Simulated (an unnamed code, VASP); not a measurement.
HfS2: VASP beside the unnamed code

Contents of INCAR:

```
SYSTEM = HfS2
  PREC = Accurate
  ENCUT = 520
  EDIFF = 1E-6
  ISMEAR = 0
  SIGMA = 0.019000000000000003
  LREAL = .False.
  LASPH = .True.
  NELM = 100
  ALGO = Normal
  ISIF = 2
  LWAVE = .False.
  LCHARG = .False.
  GGA = PE
```

KPOINTS

```
Automatic mesh
0
Gamma
  8 8 5
  0 0 0
```

The input POSCAR:

```
HfS2
1.0
    3.6396641800      0.0000000000      0.0000000000
   -1.8198320900      3.1520416411      0.0000000000
    0.0000000000      0.0000000000      6.0555624700
Hf S
1 2
Direct
    0.0000000000      0.0000000000      0.0000000000
    0.3333333333      0.6666666667      0.2360479500
    0.6666666667      0.3333333333      0.7639520500
```

File input.yaml:

```yaml
crystal:
  lattice:
    - [3.63966418, 0.0, 0.0]
    - [-1.81983209, 3.1520416411, 0.0]
    - [0.0, 0.0, 6.05556247]
  atoms:
    - { symbol: Hf, position: [0.0, 0.0, 0.0] }
    - { symbol: S, position: [0.3333333333, 0.6666666667, 0.23604795] }
    - { symbol: S, position: [0.6666666667, 0.3333333333, 0.76395205] }
hamiltonian:
  xc: pbe
  pseudopotentials: { kind: paw }
kpoints:
  mp_grid: { grid: [8, 8, 5] }
scf:
  occupations: { method: gaussian, width: 0.019 }
output:
  forces: true
  stress: true
  eigenvalues: true
```

The cell is a database's computed one.

Alike in both runs: task single point; functional PBE; k mesh 8 × 8 × 5; occupations gaussian, width 0.019 eV; no spin polarisation.

|  | VASP | unnamed code |
| --- | --- | --- |
| version | VASP 6.6.1 | unnamed code |
| potentials or method | VASP PAW PBE potentials, release 64 (Hf_pv, S) | unnamed-code PAW |
| plane-wave cutoff (eV) | 520 | 420 |
| valence electrons in the cell | 22 | 38 |

VASP gave:

- gap on the k mesh at the Fermi level (eV): 1.22
- least direct gap on the mesh (eV): 1.93
- pressure (GPa): 1.3
- largest component of the traceless stress (GPa): 0.64
- rms of the force components (eV/Å): 0.070

Q: What did the unnamed code give for the same quantities?

A: gap on the k mesh at the Fermi level (eV): 1.20; least direct gap on the mesh (eV): 1.92; pressure (GPa): 1.9; largest component of the traceless stress (GPa): 0.56; rms of the force components (eV/Å): 0.102.

Atom by atom the forces differ by 0.032 eV/Å (rms over components). The functional is the same, so the differences come from potentials, cutoffs and numerics. The two sets of potentials don't hold the same shells in valence.

Caveats: spin-orbit coupling is left out, which moves the levels of the heavy elements; this functional lacks dispersion, which binds the layers, so the pressure and a relaxed spacing across them are unreliable; an odd mesh through Γ misses points on the zone boundary, where band edges often lie (VASP); odd divisions of the mesh miss points on the zone boundary, where band edges often lie, so the gap on the mesh can be too wide (unnamed code). PBE gaps usually lie below the measured ones, often by a third to a half.

Run times:

|  | VASP | unnamed code |
| --- | --- | --- |
| wall time | not given | 2.1 s |
| run on | 1 core | 2 threads |
| processor | Intel Xeon Platinum 8559C (Emerald Rapids) | Intel Xeon at 2.7 GHz |
| launch command | `mpirun -np 1 vasp_std > vasp.out` | `dft run input.yaml --threads 2 --pin off --max-ram 5632MiB --backend cpu --events-out ev --progress --plain --runs-dir out` |

Each run was timed once on a shared host, so it is rough. A run may also have computed things that aren't shown. The unnamed code was a development build. These times show the scale of the cost.
